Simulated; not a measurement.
Density of states of a Te$_{11}$As$_{8}$ cell (a crystal with Te atoms taken out, relaxed), per eV and atom, broadened by Gaussian smearing of width 0.1 eV and averaged over bins of 0.3 eV, from 8 eV under the Fermi level at most up to where the solved bands end.

Computed with an electronic-structure code, DFT PBE, scalar-relativistic, plane waves, PAW.

Plane waves to 420 eV, a k mesh through Γ of 5×4×4 on the computed 19-atom cell and Gaussian smearing (0.10 eV); no spin polarisation.

```yaml
crystal:
  lattice:
    - [-7.38061, -2.06981, 0.12991]
    - [0.00198, 8.27182, -0.00179]
    - [1.08357, 0.00263, -10.08659]
  atoms:
    - { symbol: Te, position: [0.90345, 0.47375, 0.70175] }
    - { symbol: Te, position: [0.08526, 0.01946, 0.28339] }
    - { symbol: Te, position: [0.08473, 0.52297, 0.28175] }
    - { symbol: Te, position: [0.42124, 0.11087, 0.66992] }
    - { symbol: Te, position: [0.42664, 0.60315, 0.66618] }
    - { symbol: Te, position: [0.57818, 0.39560, 0.34427] }
    - { symbol: Te, position: [0.57217, 0.89213, 0.33724] }
    - { symbol: Te, position: [0.26613, 0.31570, 0.97678] }
    - { symbol: Te, position: [0.27103, 0.81943, 0.96488] }
    - { symbol: Te, position: [0.74672, 0.18842, 0.03477] }
    - { symbol: Te, position: [0.74786, 0.68713, 0.03425] }
    - { symbol: As, position: [0.59163, 0.39802, 0.86480] }
    - { symbol: As, position: [0.57849, 0.89665, 0.85622] }
    - { symbol: As, position: [0.42569, 0.10772, 0.14515] }
    - { symbol: As, position: [0.42671, 0.60693, 0.14425] }
    - { symbol: As, position: [0.72180, 0.19106, 0.55770] }
    - { symbol: As, position: [0.73070, 0.67361, 0.55851] }
    - { symbol: As, position: [0.24642, 0.31274, 0.43369] }
    - { symbol: As, position: [0.25330, 0.81230, 0.43476] }
```

```tsv
E − E_F (eV)	total	Te 5p	As 4p	As 4s	Te 5s
-7.90	0.035	0.003	0.001	0.014	0.017
-7.60	0.000	0.000	0.000	0.000	0.000
-7.30	0.000	0.000	0.000	0.000	0.000
-7.00	0.000	0.000	0.000	0.000	0.000
-6.70	0.000	0.000	0.000	0.000	0.000
-6.40	0.000	0.000	0.000	0.000	0.000
-6.10	0.000	0.000	0.000	0.000	0.000
-5.80	0.048	0.026	0.021	0.000	0.001
-5.50	0.360	0.193	0.155	0.002	0.008
-5.20	0.473	0.253	0.203	0.003	0.010
-4.90	0.442	0.237	0.188	0.003	0.011
-4.60	0.570	0.303	0.240	0.007	0.015
-4.30	0.720	0.395	0.293	0.009	0.018
-4.00	0.853	0.464	0.348	0.011	0.023
-3.70	0.887	0.479	0.362	0.012	0.027
-3.40	0.793	0.433	0.314	0.013	0.026
-3.10	0.829	0.441	0.338	0.016	0.026
-2.80	0.727	0.385	0.294	0.018	0.023
-2.50	0.684	0.371	0.270	0.017	0.019
-2.20	0.599	0.358	0.202	0.016	0.016
-1.90	0.698	0.470	0.181	0.024	0.014
-1.60	0.697	0.529	0.113	0.033	0.012
-1.30	0.818	0.675	0.078	0.043	0.010
-1.00	0.978	0.819	0.072	0.063	0.008
-0.70	0.397	0.325	0.030	0.032	0.003
-0.40	0.066	0.024	0.036	0.002	0.003
-0.10	0.321	0.128	0.167	0.008	0.008
0.20	0.336	0.128	0.180	0.007	0.011
0.50	0.339	0.137	0.166	0.008	0.014
0.80	0.652	0.278	0.310	0.014	0.020
```

The columns after the total are the largest Löwdin projections on the valence shells of the potentials, so they needn't add up, and the weight of a shell that a potential lacks goes to other orbitals. The cell has no gap on the mesh.

Spin-orbit coupling is left out, which matters for the bands of heavy elements. The cell holds layers, and where no dispersion correction was added their binding is poorly described.

Cost: 2 runs of about 9.9 core-minutes in all (earlier runs that led there not counted), on Intel Xeon 6975P-C (Granite Rapids) (shared hosts).